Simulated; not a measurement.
Runs of the program on CuCl. It takes space group P6_3mc (No. 186, hexagonal). Conventional cell: a = 3.910 Å, b = 3.910 Å, c = 6.420 Å, α = 90.00°, β = 90.00°, γ = 120.00°. Cu (site symmetry 3m) has 4 Cl at 2.38 to 2.47 Å as nearest neighbours. Cl (site symmetry 3m) has 4 Cu at 2.38 to 2.47 Å as nearest neighbours.

```csv
task,level,U,cutoff (eV),basis error allowed,gap on the mesh (eV),pressure (GPa),largest force (eV/Å)
single point,PBE,-,277,0.001 eV/atom,0.44,-2.4,0.04
density of states,PBEsol+U,Cu d U = 2 eV,256,0.002 eV/atom,0.93,-5.3,0.05
density of states,PBEsol+U,Cu d U = 8 eV,256,0.002 eV/atom,(b),-3.8,0.11
density of states,PBEsol,-,256,0.002 eV/atom,0.34,(d),0.02
density of states,PBEsol+U,Cu d U = 6 eV,256,0.002 eV/atom,1.94,-4.2,0.09
density of states,PBEsol+U,Cu d U = 4 eV,256,0.002 eV/atom,(c),-4.7,(a)
```

Alike in all rows: potentials or basis all-electron LAPW, scalar-relativistic; no spin polarisation; cell as given; k mesh 8 × 8 × 4; smearing fermi-dirac 0.05 eV.

**Question.** Fill in the values left out.

**Answer.** (a) 0.07; (b) 2.32; (c) 1.48; (d) -5.9.

Caveats: the density of states is complete only up to the lowest level of the last band computed (some runs); U is the effective U less J, on atomic orbitals that reach past the spheres (some runs).

Timing: 6 timed runs behind this (inputs of 4 atoms) took 12 to 32 s of wall time each (median 12 s), on 2 threads of Arm Neoverse V1 or Intel Xeon 6975P-C (Granite Rapids). For example: PBE single point, 32 s. The hosts were shared, so the times are rough. The program was a development build.
